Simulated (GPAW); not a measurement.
# ZrSe2 (P-3m1) in GPAW: a series of runs

Aim: see how the results for ZrSe2 move with the level of theory and the settings. Levels: PBEsol+D4, RPBE+D3(BJ). Tasks: relaxation of cell and atoms.

All numbers are computed with GPAW 26.7.0; they aren't measurements. Logs are shortened: lines on timing, memory, paths and dates and some standing lists are left out, and cuts for length are marked. The log counts tension as positive stress, the text compression.

**1. The crystal as given**

The structure is trigonal, space group P-3m1 (No. 164). Conventional cell: a = 3.798 Å, b = 3.798 Å, c = 6.192 Å, α = 90.00°, β = 90.00°, γ = 120.00°. Around Zr (site symmetry -3m) lie 6 Se at 2.68 Å. Se (site symmetry 3m) has 3 Zr at 2.68 Å as nearest neighbours.

**2. Relaxation of cell and atoms, PBEsol+D4, target pressure 1 GPa, at which the enthalpy is minimised**

Input file run.py:

```python
from ase import Atoms
from ase.calculators.mixing import SumCalculator
from ase.filters import FrechetCellFilter
from ase.io import write
from ase.optimize import BFGS
from ase.units import GPa
from dftd4.ase import DFTD4
from gpaw import GPAW, PW, setup_paths

setup_paths.insert(0, '.')

atoms = Atoms(['Zr', 'Se', 'Se'],
              cell=[[3.798, 0.0, 0.0],
                    [-1.899, 3.2891644836, 0.0],
                    [0.0, 0.0, 6.192]],
              scaled_positions=[[0.0, 0.0, 0.0],
                                [0.6666666667, 0.3333333333, 0.75],
                                [0.3333333333, 0.6666666667, 0.25]],
              pbc=True)

calc = GPAW(mode=PW(600),
            xc='PBEsol',
            kpts={'size': (8, 8, 5), 'gamma': True},
            occupations={'name': 'fermi-dirac', 'width': 0.05},
            nbands=24,
            convergence={'density': 1e-05, 'forces': 0.0001},
            maxiter=150,
            txt='gpaw.txt')
atoms.calc = SumCalculator([calc, DFTD4(method='pbesol')])
opt = BFGS(FrechetCellFilter(atoms, scalar_pressure=1 * GPa), trajectory='relax.traj', logfile='-')
done = opt.run(fmax=0.02, steps=100)
calc.write('gs.gpw')
write('result.traj', atoms)
print('Converged:', done)
print('Cell:', atoms.cell.cellpar().round(4))
print('Volume:', round(atoms.get_volume(), 4))
print(atoms.get_scaled_positions().round(5))
```

Potentials or basis: PAW data sets generated in the run's folder for this functional, pw.

On the command line:

```console
> gpaw-setup -f PBEsol Se Zr
> OMP_NUM_THREADS=1 python run.py
```

gpaw.txt:

```text
__  _  _
 | _ |_)|_||  |
 |__||  | ||/\| - 26.7.0

Input parameters:
  mode=PW(ecut=600.0),
  convergence={'density': 1e-05, 'forces': 0.0001},
  kpts=MonkhorstPack(size=(8, 8, 5), gamma=True),
  maxiter=150,
  nbands=24,
  occupations=Occupations(name='fermi-dirac', width=0.05),
  xc=XC(name='PBEsol')

Diagonalizing LCAO Hamiltonian
Converting LCAO to pw mode

            Se

        Se

       Zr

Atoms  # Å, Bohr magnetons
|   | symbol |         x |        y |        z |    initial magnetic moments |
|---|--------|-----------|----------|----------|-----------------------------|
| 0 |     Zr |  0.000000 | 0.000000 | 0.000000 | ( 0.0000,  0.0000,  0.0000) |
| 1 |     Se |  1.899000 | 1.096388 | 4.644000 | ( 0.0000,  0.0000,  0.0000) |
| 2 |     Se | -0.000000 | 2.192776 | 1.548000 | ( 0.0000,  0.0000,  0.0000) |

Unit cell  # Å
| periodic |         x |        y |        z |  lengths |     angles |
|----------|-----------|----------|----------|----------|------------|
|      yes |  3.798000 | 0.000000 | 0.000000 | 3.798000 |  90.000000 |
|      yes | -1.899000 | 3.289164 | 0.000000 | 3.798000 |  90.000000 |
|      yes |  0.000000 | 0.000000 | 6.192000 | 6.192000 | 120.000000 |

Number of symmetries: 12
Symmetry operations  # r_c * U_cc + t_c -> r_c
|    | kind |            matrix            |
|----|------|------------------------------|
|  0 |  σ   |  1, 1, 0,  0,-1, 0,  0, 0, 1 |
|  1 |  S6  |  1, 1, 0, -1, 0, 0,  0, 0,-1 |
|  2 |  E   |  1, 0, 0,  0, 1, 0,  0, 0, 1 |
|  3 |  C2  |  1, 0, 0, -1,-1, 0,  0, 0,-1 |
|  4 |  C2  |  0, 1, 0,  1, 0, 0,  0, 0,-1 |
|  5 |  C3  |  0, 1, 0, -1,-1, 0,  0, 0, 1 |
|  6 |  S6  |  0,-1, 0,  1, 1, 0,  0, 0,-1 |
|  7 |  σ   |  0,-1, 0, -1, 0, 0,  0, 0, 1 |
|  8 |  σ   | -1, 0, 0,  1, 1, 0,  0, 0, 1 |
|  9 |  i   | -1, 0, 0,  0,-1, 0,  0, 0,-1 |
| 10 |  C3  | -1,-1, 0,  1, 0, 0,  0, 0, 1 |
| 11 |  C2  | -1,-1, 0,  0, 1, 0,  0, 0,-1 |
[... 176 lines left out ...]
|          8 |         2.780 |     2.000 |
|          9 |         5.458 |     1.974 |
[... 8 lines left out ...]
|         18 |        10.453 |     0.000 |
|         19 |        14.403 |     0.000 |
|        ... |               |           |
|         23 |        18.398 |     0.000 |

Gap: 0.359 eV
Transition (v -> c):
  (s=0, k=0, n=11, [0.00, 0.00, 0.00]) -> (s=0, k=39, n=12, [0.50, 0.50, 0.40])
Direct/indirect transitions are different
Direct gap: 1.013 eV
Transition at: (s=0, k=0, n=11, [0.00, 0.00, 0.00])

Stress tensor  # eV/Ang^3
|        x |        y |         z |
|----------|----------|-----------|
| 0.013062 | 0.000000 |  0.000000 |
| 0.000000 | 0.013062 |  0.000000 |
| 0.000000 | 0.000000 | -0.000019 |

Forces  # eV/Ang
|        x |        y |        z |
|----------|----------|----------|
|  0.00000 |  0.00000 |  0.00000 |  # Zr   0
|  0.00000 |  0.00000 | -0.06551 |  # Se   1
| -0.00000 | -0.00000 |  0.06551 |  # Se   2

Interpolating wave functions to new cell

            Se

        Se

       Zr

Atoms  # Å, Bohr magnetons
|   | symbol |         x |        y |        z |    initial magnetic moments |
|---|--------|-----------|----------|----------|-----------------------------|
| 0 |     Zr |  0.000000 | 0.000000 | 0.000000 | ( 0.0000,  0.0000,  0.0000) |
| 1 |     Se |  1.892997 | 1.092922 | 4.635701 | ( 0.0000,  0.0000,  0.0000) |
| 2 |     Se | -0.000000 | 2.185844 | 1.546560 | ( 0.0000,  0.0000,  0.0000) |

Unit cell  # Å
| periodic |         x |         y |         z |  lengths |     angles |
|----------|-----------|-----------|-----------|----------|------------|
|      yes |  3.785994 | -0.000000 |  0.000000 | 3.785994 |  90.000000 |
|      yes | -1.892997 |  3.278767 | -0.000000 | 3.785994 |  90.000000 |
|      yes |  0.000000 | -0.000000 |  6.182261 | 6.182261 | 120.000000 |

Number of symmetries: 12
Symmetry operations  # r_c * U_cc + t_c -> r_c
|    | kind |            matrix            |
|----|------|------------------------------|
|  0 |  σ   |  1, 1, 0,  0,-1, 0,  0, 0, 1 |
|  1 |  S6  |  1, 1, 0, -1, 0, 0,  0, 0,-1 |
|  2 |  E   |  1, 0, 0,  0, 1, 0,  0, 0, 1 |
|  3 |  C2  |  1, 0, 0, -1,-1, 0,  0, 0,-1 |
|  4 |  C2  |  0, 1, 0,  1, 0, 0,  0, 0,-1 |
|  5 |  C3  |  0, 1, 0, -1,-1, 0,  0, 0, 1 |
|  6 |  S6  |  0,-1, 0,  1, 1, 0,  0, 0,-1 |
|  7 |  σ   |  0,-1, 0, -1, 0, 0,  0, 0, 1 |
|  8 |  σ   | -1, 0, 0,  1, 1, 0,  0, 0, 1 |
|  9 |  i   | -1, 0, 0,  0,-1, 0,  0, 0,-1 |
| 10 |  C3  | -1,-1, 0,  1, 0, 0,  0, 0, 1 |
| 11 |  C2  | -1,-1, 0,  0, 1, 0,  0, 0,-1 |
[... 126 lines left out ...]
convergence criteria:
- Maximum integral of absolute [dens]ity change: 1e-05 electrons / valence electron
- Maximum change in the atomic [forces] across last 2 cycles: 0.0001 eV/Ang OR
Maximum error relative to the maximum force is below inf
- Maximum [total energy] change in last 3 cyles: 0.0005 eV / valence electron
- Maximum integral of absolute [eigenst]ate change: 4e-08 eV^2 / valence electron
maximum number of iterations: 150

SCF iterations
|iter     | |      energy | eigst |  dens |force |
|---------|-|-------------|-------|-------|------|
|iter:   1| |  -19.670910 | -1.95 |       |      |
|iter:   2| |  -19.669997 | -3.82 | -2.21 |      |
|iter:   3| |  -19.666072c| -3.92 | -2.25 |      |
|iter:   4| |  -19.665613c| -4.38 | -2.70 |      |
|iter:   5| |  -19.665506c| -5.06 | -2.98 |      |
|iter:   6| |  -19.665510c| -6.11 | -3.55 |      |
|iter:   7| |  -19.665511c| -7.61c| -4.52 |      |
|iter:   8| |  -19.665511c| -8.32c| -5.04c|      |
|iter:   9| |  -19.665511c| -8.81c| -5.73c|-3.67 |
|iter:  10| |  -19.665511c| -9.20c| -6.20c|-4.55c|

Converged in 10 steps
Energy contributions relative to reference atoms: (reference = -229954.514091)

Energy contributions:
  Kinetic:          21.017232
  Coulomb:         -23.607921
  Zero:              0.298135
  External:          0.000000
  Xc:              -17.372627
  Entropy:          -0.000658
  Spinorbit:         0.000000
  ----------------------------
  Free energy:     -19.665839
  Extrapolated:    -19.665511

dipole moment: (-6.918138, -11.982566, -22.593662)  # |e|*Ang
[... 11 lines left out ...]
|          8 |         2.853 |     2.000 |
|          9 |         5.554 |     1.965 |
[... 8 lines left out ...]
|         18 |        10.553 |     0.000 |
|         19 |        14.514 |     0.000 |
|        ... |               |           |
|         23 |        18.534 |     0.000 |

Gap: 0.350 eV
Transition (v -> c):
  (s=0, k=0, n=11, [0.00, 0.00, 0.00]) -> (s=0, k=39, n=12, [0.50, 0.50, 0.40])
Direct/indirect transitions are different
Direct gap: 1.021 eV
Transition at: (s=0, k=0, n=11, [0.00, 0.00, 0.00])

Stress tensor  # eV/Ang^3
|         x |        y |         z |
|-----------|----------|-----------|
|  0.009158 | 0.000000 | -0.000000 |
|  0.000000 | 0.009158 |  0.000000 |
| -0.000000 | 0.000000 | -0.002950 |

Forces  # eV/Ang
|        x |        y |        z |
|----------|----------|----------|
| -0.00000 |  0.00000 |  0.00000 |  # Zr   0
| -0.00000 |  0.00000 | -0.13512 |  # Se   1
|  0.00000 | -0.00000 |  0.13512 |  # Se   2

Interpolating wave functions to new cell

            Se

        Se

       Zr
[... 165 lines left out ...]
SCF iterations
|iter     | |      energy | eigst |  dens |force |
|---------|-|-------------|-------|-------|------|
|iter:   1| |  -19.995084 | -0.37 |       |      |
|iter:   2| |  -19.910042 | -2.21 | -1.34 |      |
|iter:   3| |  -19.676218 | -2.33 | -1.39 |      |
|iter:   4| |  -19.657296 | -3.01 | -1.93 |      |
|iter:   5| |  -19.657341 | -4.09 | -2.54 |      |
|iter:   6| |  -19.657483c| -4.78 | -2.90 |      |
|iter:   7| |  -19.657401c| -5.65 | -3.17 |      |
|iter:   8| |  -19.657400c| -7.06 | -4.08 |      |
|iter:   9| |  -19.657400c| -7.92c| -4.50 |      |
|iter:  10| |  -19.657400c| -8.25c| -5.32c|      |
|iter:  11| |  -19.657400c| -8.99c| -5.92c|-3.94 |
|iter:  12| |  -19.657400c| -9.39c| -6.74c|-4.53c|

Converged in 12 steps
Energy contributions relative to reference atoms: (reference = -229954.514091)

Energy contributions:
  Kinetic:          27.690064
  Coulomb:         -28.961548
  Zero:              0.299262
  External:          0.000000
  Xc:              -18.684342
  Entropy:          -0.001669
  Spinorbit:         0.000000
  ----------------------------
  Free energy:     -19.658234
  Extrapolated:    -19.657400

dipole moment: (-6.780998, -11.745034, -22.382147)  # |e|*Ang
[... 774 lines left out ...]
Stress tensor  # eV/Ang^3
|         x |         y |         z |
|-----------|-----------|-----------|
| -0.017487 | -0.000000 |  0.000000 |
| -0.000000 | -0.017487 | -0.000000 |
|  0.000000 | -0.000000 | -0.003801 |

Forces  # eV/Ang
|        x |        y |        z |
|----------|----------|----------|
| -0.00000 |  0.00000 |  0.00000 |  # Zr   0
| -0.00000 |  0.00000 | -0.03245 |  # Se   1
|  0.00000 | -0.00000 |  0.03245 |  # Se   2

Diagonalizing LCAO Hamiltonian
Converting LCAO to pw mode

            Se

        Se

       Zr

Atoms  # Å, Bohr magnetons
|   | symbol |         x |         y |         z |    initial magnetic moments |
|---|--------|-----------|-----------|-----------|-----------------------------|
| 0 |     Zr |  0.000000 | -0.000000 | -0.000000 | ( 0.0000,  0.0000,  0.0000) |
| 1 |     Se |  1.826003 |  1.054243 |  4.440921 | ( 0.0000,  0.0000,  0.0000) |
| 2 |     Se | -0.000000 |  2.108486 |  1.627455 | ( 0.0000,  0.0000,  0.0000) |

Unit cell  # Å
| periodic |         x |         y |         z |  lengths |     angles |
|----------|-----------|-----------|-----------|----------|------------|
|      yes |  3.652005 | -0.000000 |  0.000000 | 3.652005 |  90.000000 |
|      yes | -1.826003 |  3.162729 | -0.000000 | 3.652005 |  90.000000 |
|      yes |  0.000000 | -0.000000 |  6.068376 | 6.068376 | 120.000000 |
[... 1148 lines left out ...]
Stress tensor  # eV/Ang^3
|         x |         y |         z |
|-----------|-----------|-----------|
| -0.014124 |  0.000000 | -0.000000 |
|  0.000000 | -0.014124 |  0.000000 |
| -0.000000 |  0.000000 | -0.014340 |

Forces  # eV/Ang
|        x |        y |        z |
|----------|----------|----------|
|  0.00000 |  0.00000 |  0.00000 |  # Zr   0
|  0.00000 | -0.00000 |  0.00566 |  # Se   1
| -0.00000 |  0.00000 | -0.00566 |  # Se   2

# Writing to gs.gpw (mode='')
```

Wall time 10 min (1 thread of Intel Xeon at 2.70GHz, shared host); peak memory 0.46 GiB.

Results:

```
Free energy                                            : -20.2391 eV
Relaxed volume                                         : 22.89 Å³/atom
Relaxed cell                                           : a = 3.674 Å, b = 3.674 Å, c = 5.875 Å, α = 90.00°, β = 90.00°, γ = 120.00°
Space group after relaxing (to 0.05 Å)                 : P-3m1 (No. 164)
Energy change on relaxing (the enthalpy is what falls) : -17.5 meV/atom
Ionic steps                                            : 11
Pressure after relaxing                                : 1.0 GPa
Largest force after relaxing                           : 0.005 eV/Å
Band gap on the k mesh                                 : none (metal or under the smearing width)
Dispersion energy per atom                             : -0.196 eV
```

Forces on the atoms (eV/Å):
```
Zr   0.000  0.000  0.000
Se   0.000  0.000  0.005
Se   0.000  0.000 -0.005
```

Step by step:
| step | energy change (eV) | largest force (eV/Å) | pressure (GPa) | volume (Å³) |
| --- | --- | --- | --- | --- |
| 1 | 0.0000 | 0.0697 | -2.44 | 77.35 |
| 2 | -0.0092 | 0.1393 | -1.88 | 76.74 |
| 3 | -0.0263 | 0.5105 | 1.52 | 73.13 |
| 4 | -0.0305 | 0.4816 | 1.65 | 72.66 |
| 5 | -0.0441 | 0.0889 | 1.05 | 70.34 |
| 6 | -0.0450 | 0.0349 | 0.81 | 70.27 |
| 7 | -0.0476 | 0.0711 | 0.30 | 70.09 |
| 8 | -0.0501 | 0.1588 | -0.05 | 69.65 |
| 9 | -0.0511 | 0.1760 | 0.06 | 69.00 |
| 10 | -0.0522 | 0.0894 | 0.54 | 68.73 |
| 11 | -0.0524 | 0.0047 | 0.96 | 68.66 |

Final structure:
```xyz
3
Lattice="3.6735 0.0000 0.0000 -1.8368 3.1814 0.0000 0.0000 0.0000 5.8746" Properties=species:S:1:pos:R:3 pbc="T T T"
Zr    0.0000    0.0000    0.0000
Se    1.8368    1.0605    4.2726
Se    0.0000    2.1209    1.6020
```

Caveat: the real-space grid changes only in steps as the cell moves.

**3. Relaxation of cell and atoms, RPBE+D3(BJ)**

Input file run.py:

```python
from ase.calculators.mixing import SumCalculator
from ase.filters import FrechetCellFilter
from ase.io import read, write
from ase.optimize import BFGS
from dftd3.ase import DFTD3
from gpaw import GPAW, PW

atoms = read('POSCAR')

calc = GPAW(mode=PW(600),
            xc='RPBE',
            kpts={'size': (8, 8, 5), 'gamma': True},
            occupations={'name': 'fermi-dirac', 'width': 0.05},
            nbands=24,
            convergence={'density': 1e-05, 'forces': 0.0001},
            maxiter=150,
            txt='gpaw.txt')
atoms.calc = SumCalculator([calc, DFTD3(method='rpbe', damping='d3bj')])
opt = BFGS(FrechetCellFilter(atoms), trajectory='relax.traj', logfile='-')
done = opt.run(fmax=0.05, steps=60)
calc.write('gs.gpw')
write('result.traj', atoms)
print('Converged:', done)
print('Cell:', atoms.cell.cellpar().round(4))
print('Volume:', round(atoms.get_volume(), 4))
print(atoms.get_scaled_positions().round(5))
```

Input file POSCAR:

```
ZrSe2
1.0
    3.7980000000      0.0000000000      0.0000000000
   -1.8990000000      3.2891644836      0.0000000000
    0.0000000000      0.0000000000      6.1920000000
Zr Se
1 2
Direct
    0.0000000000      0.0000000000      0.0000000000
    0.6666666667      0.3333333333      0.7500000000
    0.3333333333      0.6666666667      0.2500000000
```

Potentials or basis: the program's PAW data sets (release 1.2.1) made for this functional, pw.

On the command line:

```console
> OMP_NUM_THREADS=1 python run.py
```

Wall time 4.4 min (1 thread of Intel Xeon at 2.70GHz, shared host); peak memory 0.33 GiB.

Results (log left out):

* Free energy: -23.9918 eV
* Relaxed volume: 18.13 Å³/atom
* Relaxed cell: a = 3.334 Å, b = 3.334 Å, c = 5.651 Å, α = 90.00°, β = 90.00°, γ = 120.00°
* Space group after relaxing (to 0.05 Å): P-3m1 (No. 164)
* Energy gained by relaxing: 332.8 meV/atom
* Ionic steps: 10
* Pressure after relaxing: 0.1 GPa
* Largest force after relaxing: 0.017 eV/Å
* Band gap on the k mesh: none (metal or under the smearing width)
* Dispersion energy per atom: -2.799 eV

Forces on the atoms (eV/Å):
```
Zr   0.000  0.000  0.000
Se   0.000  0.000 -0.017
Se   0.000  0.000  0.017
```

Step by step:
```
step  energy change (eV)  largest force (eV/Å)  pressure (GPa)  volume (Å³)
   1              0.0000                0.2674          -10.16        77.35
   2             -0.1131                0.0329           -8.50        75.57
   3             -0.3607                1.5337            1.00        67.55
   4             -0.4189                1.4330            0.57        66.90
   5             -0.8367                0.6199           -1.08        58.57
   6             -0.8888                0.0460           -1.41        53.98
   7             -0.9005                0.1079           -1.25        54.26
   8             -0.9881                0.3317            0.25        55.39
   9             -0.9976                0.0843            0.60        54.21
  10             -0.9984                0.0170            0.13        54.39
```

Final structure:
```xyz
3
Lattice="3.3337 0.0000 0.0000 -1.6668 2.8870 0.0000 0.0000 0.0000 5.6512" Properties=species:S:1:pos:R:3 pbc="T T T"
Zr    0.0000    0.0000    0.0000
Se    1.6668    0.9623    3.9261
Se    0.0000    1.9247    1.7252
```

Levels at points of the mesh, in eV from the Fermi level:
| k point | band 9 | band 10 | band 11 | band 12 | band 13 | band 14 | band 15 | band 16 |
| --- | --- | --- | --- | --- | --- | --- | --- | --- |
| (0.00, 0.00, 0.00) | -2.07 | 0.34 | 0.93 | 0.96 | 0.96 | 1.71 | 1.71 | 3.93 |
| (0.50, 0.50, 0.00) | -3.39 | -2.46 | -2.06 | -1.74 | -0.15 | 4.16 | 4.39 | 5.98 |

Caveat: the real-space grid changes only in steps as the cell moves; the volume moved by over 15 % at a fixed basis, so the end points are rough; the volume moved by -30 % from the deposited cell, more than functionals usually miss.
